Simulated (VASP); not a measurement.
# Ge2Mo (I4/mmm) in VASP: further runs, part 2 of 2

VASP 6.6.1. The steps go on from the part before.

### 3 Single point, PBE

This run uses another cell than the first one, of 15.04 Å³/atom, 0.978 times its volume.

Input file INCAR:

```
  ALGO = Normal
  EDIFF = 1E-6
  ENCUT = 520
  GGA = PE
  ISIF = 2
  ISMEAR = 0
  LASPH = True
  LCHARG = False
  LREAL = False
  LWAVE = False
  NBANDS = 28
  NELM = 100
  PREC = Accurate
  SIGMA = 0.1
```

Input file KPOINTS:

```
k-points
0
Gamma
  8 8 8
```

Input file POSCAR:

```
Ge2Mo
1.0
   -1.6600964644      1.6600964644      4.0931896642
    1.6600964644     -1.6600964644      4.0931896642
    1.6600964644      1.6600964644     -4.0931896642
Ge Mo
2 1
Direct
    0.6616742900      0.6616742900      0.0000000000
    0.3383257100      0.3383257100      0.0000000000
    0.0000000000      0.0000000000      0.0000000000
```

Potentials or basis: VASP PAW PBE potentials, release 64 (Ge_d, Mo_sv).

Command:

```console
$ cat potpaw_PBE.64/Ge_d/POTCAR potpaw_PBE.64/Mo_sv/POTCAR > POTCAR
$ mpirun -np 1 vasp_std > vasp.out
```

OUTCAR:

```text
EDIFF = 1E-6
   ENCUT = 520
   GGA = PE
   ISIF = 2
   ISMEAR = 0
   LASPH = True
   LREAL = False
   NELM = 100
   PREC = Accurate

 ion  position               nearest neighbor table
   1  0.662  0.662  0.000-   2 2.65   3 2.70   3 2.70   3 2.70   3 2.70   2 2.76   2 2.76   2 2.76
                             2 2.76   3 2.77
   2  0.338  0.338  0.000-   1 2.65   3 2.70   3 2.70   3 2.70   3 2.70   1 2.76   1 2.76   1 2.76
                             1 2.76   3 2.77
   3  0.000  0.000  0.000-   1 2.70   2 2.70   1 2.70   2 2.70   1 2.70   2 2.70   2 2.70   1 2.70
                             1 2.77   2 2.77

  LATTYP: Found a body centered tetragonal cell.
 ALAT       =     3.3201929288
 C/A-ratio  =     2.4656336255

  Lattice vectors:

 A1 = (  -1.6600964644,   1.6600964644,   4.0931896642)
 A2 = (   1.6600964644,  -1.6600964644,   4.0931896642)
 A3 = (   1.6600964644,   1.6600964644,  -4.0931896642)

Analysis of symmetry for initial positions (statically):
=====================================================================
 Subroutine PRICEL returns:
 Original cell was already a primitive cell.
[... 170 lines left out ...]

  energy without entropy =      -20.36299120  energy(sigma->0) =      -20.36417850

 E-fermi :  10.4521     XC(G=0): -12.8608

 val. band max:       10.4077768236   @ k =  -0.2500   0.3750   0.2500
 cond. band min:      10.4783009006   @ k =  -0.3750   0.5000   0.3750
 fundamental gap:      0.0705240771
 Fermi energy:        10.4520906286

 k-point     1 :       0.0000    0.0000    0.0000
  band No.  band energies     occupation
      1     -50.3396      2.00000
      2     -24.4655      2.00000
      3     -24.4193      2.00000
      4     -24.4193      2.00000
      5     -14.2053      2.00000
      6     -14.2023      2.00000
[... 733 lines left out ...]
     27      17.0834      0.00000
     28      19.0921      0.00000

 [... further k-points ...]

------------------------ aborting loop because EDIFF is reached ----------------------------------------

  FORCE on cell =-STRESS in cart. coord.  units (eV):
  Direction    XX          YY          ZZ          XY          YZ          ZX
  --------------------------------------------------------------------------------------
  -------------------------------------------------------------------------------------
  Total        0.9871802      0.9871802      1.4945717      0.0000000      0.0000000     -0.0000000
  in kB       35.0524609     35.0524609     53.0687479      0.0000000      0.0000000     -0.0000000
  external PRESSURE =      41.0578899 kB  Pullay stress =       0.0000000 kB

 VOLUME and BASIS-vectors are now :
 -----------------------------------------------------------------------------
  energy-cutoff  :      520.00
  volume of cell :       45.12
      direct lattice vectors                 reciprocal lattice vectors
    -1.660096464  1.660096464  4.093189664     0.000000000  0.301187317  0.122154125
     1.660096464 -1.660096464  4.093189664     0.301187317  0.000000000  0.122154125
     1.660096464  1.660096464 -4.093189664     0.301187317  0.301187317  0.000000000

 POSITION                                       TOTAL-FORCE (eV/Angst)
 -----------------------------------------------------------------------------------
      0.00000      0.00000      5.41672         0.000000      0.000000      0.084639
      0.00000      0.00000      2.76966         0.000000      0.000000     -0.084639
      0.00000      0.00000      0.00000        -0.000000     -0.000000      0.000000
 -----------------------------------------------------------------------------------
    total drift:                                0.000000     -0.000000      0.000000

  FREE ENERGIE OF THE ION-ELECTRON SYSTEM (eV)
  ---------------------------------------------------
  free  energy   TOTEN  =       -20.3653657925 eV

  energy  without entropy=      -20.3629912022  energy(sigma->0) =      -20.36417850
```

OSZICAR:

```text
N       E                     dE             d eps       ncg     rms          rms(c)
DAV:   1     0.359361967034E+03    0.35936E+03   -0.20955E+04  4232   0.400E+03
DAV:   2     0.236362059781E+02   -0.33573E+03   -0.32522E+03  3304   0.717E+02
DAV:   3    -0.196386558644E+02   -0.43275E+02   -0.42392E+02  3652   0.171E+02
DAV:   4    -0.211333741540E+02   -0.14947E+01   -0.14858E+01  3892   0.336E+01
DAV:   5    -0.211573676235E+02   -0.23993E-01   -0.23983E-01  3636   0.477E+00    0.157E+01
DAV:   6    -0.205558280124E+02    0.60154E+00   -0.51819E+00  3500   0.104E+01    0.342E+00
DAV:   7    -0.204034716297E+02    0.15236E+00   -0.10607E+00  3920   0.697E+00    0.339E+00
DAV:   8    -0.203666235696E+02    0.36848E-01   -0.11960E-01  3660   0.234E+00    0.367E-01
DAV:   9    -0.203654379078E+02    0.11857E-02   -0.54383E-03  4020   0.903E-01    0.174E-01
DAV:  10    -0.203653621907E+02    0.75717E-04   -0.77267E-04  3668   0.270E-01    0.534E-02
DAV:  11    -0.203653639933E+02   -0.18026E-05   -0.11402E-04  4128   0.118E-01    0.211E-02
DAV:  12    -0.203653660854E+02   -0.20920E-05   -0.15188E-05  4164   0.276E-02    0.460E-03
DAV:  13    -0.203653657925E+02    0.29289E-06   -0.15195E-06  2208   0.134E-02
   1 F= -.20365366E+02 E0= -.20364178E+02  d E =-.237459E-02
```

It took 65 s on 1 thread of Intel Xeon Platinum 8488C (Sapphire Rapids), shared host; peak memory 0.23 GiB.

Results:

| Quantity | Value |
| --- | --- |
| Free energy | -20.3654 eV |
| Pressure | 4.1 GPa |
| Largest force | 0.085 eV/Å |
| Band gap on the k mesh | none (metal or under the smearing width) |

Forces in eV/Å, atoms in the order of the input:
```
Ge   0.000  0.000  0.085
Ge   0.000  0.000 -0.085
Mo   0.000  0.000  0.000
```

Stress tensor (GPa, compression positive):
```
3.51 0.00 0.00
0.00 3.51 0.00
0.00 0.00 5.31
```
